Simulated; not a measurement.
Doping CsAu for thermoelectric use — the program, plane waves and PAW

Space group Pm-3m (No. 221), 2 atoms in the cell of the first input below: a = 4.258 Å, b = 4.258 Å, c = 4.258 Å, α = 90.00°, β = 90.00°, γ = 90.00°.

The structure is a measured one, not always of the ambient phase, taken without relaxation (pressure -0.9 GPa with this functional, without spin–orbit coupling). Functional: PBEsol.

Spin–orbit coupling is left out. Kohn–Sham gap between the band edges found on a fine mesh: 0.89 eV.

Levels at points 0.012 Å⁻¹ about the band edges give the masses:

```yaml
crystal:
  lattice:
    - [4.2579992368, 0.0, 0.0]
    - [0.0, 4.2579992368, 0.0]
    - [0.0, 0.0, 4.2579992368]
  atoms:
    - { symbol: Cs, position: [0.5, 0.5, 0.5] }
    - { symbol: Au, position: [0.0, 0.0, 0.0] }
basis:
  ecutwfc: 420
  ecutrho_ratio: 4
kpoints:
  mp_grid: { grid: [8, 8, 8] }
hamiltonian:
  xc: pbesol
scf:
  occupations: { method: gaussian, width: 0.05 }
output:
  forces: true
  stress: true
  eigenvalues: true
  eigenstates:
    kpoints:
      - [-0.5, -0.5, -0.5]
      - [-0.49186782, -0.5, -0.5]
      - [-0.50813218, -0.5, -0.5]
      - [-0.5, -0.49186782, -0.5]
      - [-0.5, -0.50813218, -0.5]
      - [-0.5, -0.5, -0.49186782]
      - [-0.5, -0.5, -0.50813218]
      - [-0.494249681, -0.494249681, -0.5]
      - [-0.505750319, -0.505750319, -0.5]
      - [-0.494249681, -0.5, -0.494249681]
      - [-0.505750319, -0.5, -0.505750319]
      - [-0.5, -0.494249681, -0.494249681]
      - [-0.5, -0.505750319, -0.505750319]
      - [-0.495304884, -0.495304884, -0.495304884]
      - [-0.504695116, -0.504695116, -0.504695116]
      - [0.0, 0.0, -0.5]
      - [0.00813218, 0.0, -0.5]
      - [-0.00813218, 0.0, -0.5]
      - [0.0, 0.00813218, -0.5]
      - [0.0, -0.00813218, -0.5]
      - [0.0, 0.0, -0.49186782]
      - [0.0, 0.0, -0.50813218]
      - [0.005750319, 0.005750319, -0.5]
      - [-0.005750319, -0.005750319, -0.5]
      - [0.005750319, 0.0, -0.494249681]
      - [-0.005750319, 0.0, -0.505750319]
      - [0.0, 0.005750319, -0.494249681]
      - [0.0, -0.005750319, -0.505750319]
      - [0.004695116, 0.004695116, -0.495304884]
      - [-0.004695116, -0.004695116, -0.504695116]
    de_dk: true
    e_range: [-1.043519501864, 1.046586010209]
```

```bash
dft run input.yaml --threads 4 --pin off --max-ram 9216MiB --backend cpu --events-out ev --progress --plain --runs-dir out
```

Time: 2.7 s on 4 threads of Arm Neoverse V1, with other jobs on the host, peak memory 0.38 GiB.

Edges at k = (-0.500, -0.500, -0.500) and (0.000, 0.000, -0.500); masses in electron masses along fixed Cartesian directions (which need not be the axes of a valley), negative for hole-like bands, for at most the three nearest levels of the same spin at these k-points, within 0.3 eV:

| edge | band | from the edge (meV) | degeneracy | x | y | z | 111 |
| --- | --- | --- | --- | --- | --- | --- | --- |
| valence | 1 | 0 | 1 | -0.175 | -0.175 | -0.175 | -0.175 |
| conduction | 1 | 0 | 1 | 0.405 | 0.405 | 0.129 | 0.236 |

These curvatures agree with the slopes at the same points. They hold at the edge alone, and further out the bands need not be parabolic.

The states of the whole zone with their velocity products:

```yaml
crystal:
  lattice:
    - [4.2579992368, 0.0, 0.0]
    - [0.0, 4.2579992368, 0.0]
    - [0.0, 0.0, 4.2579992368]
  atoms:
    - { symbol: Cs, position: [0.5, 0.5, 0.5] }
    - { symbol: Au, position: [0.0, 0.0, 0.0] }
basis:
  ecutwfc: 420
  ecutrho_ratio: 4
kpoints:
  mp_grid: { grid: [8, 8, 8] }
hamiltonian:
  xc: pbesol
scf:
  occupations: { method: gaussian, width: 0.05 }
output:
  forces: true
  stress: true
  eigenvalues: true
  states_by_energy: { minimum_broadening: 0.025 }
```

```bash
dft run input.yaml --threads 4 --pin off --max-ram 9216MiB --backend cpu --events-out ev --progress --plain --runs-dir out
```

Time: 16 s on 4 threads of Arm Neoverse V1 (shared host), peak memory 0.65 GiB.

From that table, at a constant relaxation time τ with Fermi–Dirac weights and rigid bands:

```
T (K)  doping (cm⁻³)  μ − E_F (eV)  σ_xx/τ (10²⁰/Ω m s)  S_xx (μV/K)  Lorenz (10⁻⁸ V²/K²)  ħω_p,xx (eV)
  300         n 1e19         0.451               0.0113         -232                 1.90         0.235
  300         p 1e19        -0.522               0.0127          112                 2.08         0.249
  300         n 1e20         0.572                0.106          -79                 2.21         0.721
  300         p 1e20        -0.756               0.0823           32                 2.38         0.635
  300         n 1e21         0.976                0.819          -20                 2.43         2.002
  300         p 1e21        -1.228                0.267           11                 2.49         1.143
  600         n 1e19         0.390               0.0107         -319                 1.84         0.229
  600         p 1e19        -0.489               0.0114          189                 1.90         0.236
  600         n 1e20         0.554                0.103         -141                 2.02         0.710
  600         p 1e20        -0.742               0.0785           65                 2.22         0.620
  600         n 1e21         0.968                0.811          -41                 2.42         1.992
  600         p 1e21        -1.207                0.266           33                 2.83         1.140
```

A solid of this composition melts, sublimes or decomposes by about 860 K (handbook value), so the run's rows at 900 K, above that, are left out.

Problem. Which of the dopings listed at 300 K has the largest power factor S²σ/τ along x?

Solution. n 1e19: 0.6, p 1e19: 0.16, n 1e20: 0.67, p 1e20: 0.086, n 1e21: 0.32, p 1e21: 0.031 (10¹¹ W/m K² s), so n 1e20 cm⁻³, if τ is the same for all, though the lead is small.

Caveats: changes of phase at these temperatures weren't checked; no scattering is computed, and the gap isn't corrected; no spin-orbit coupling, which matters for these elements.

The electron-doped side has the larger Seebeck magnitude at every listed doping and temperature, which follows from the band edges. The conduction minimum at X has three symmetry-equivalent valleys, so electrons spread over more states and the Fermi level enters the band less deeply than it does for holes in the single, light maximum at R. The light valley direction meanwhile keeps conduction easy; only at 1e19 cm⁻³ do holes have the higher σ/τ. The isotropic, non-degenerate valence edge fits the filled 6s shell of an auride anion, whose band peaks at R, where neighbouring s orbitals combine out of phase.

At 600 K the tabulated values favour n 1e20 more clearly than at 300 K. The gap is well below the measured optical threshold, probably through semilocal underestimation and because absorption sets in strongly only at direct transitions. Even so, it is wide enough to make minority carriers negligible here. Intervalley scattering could shorten the electrons' lifetime and reduce their advantage over holes.
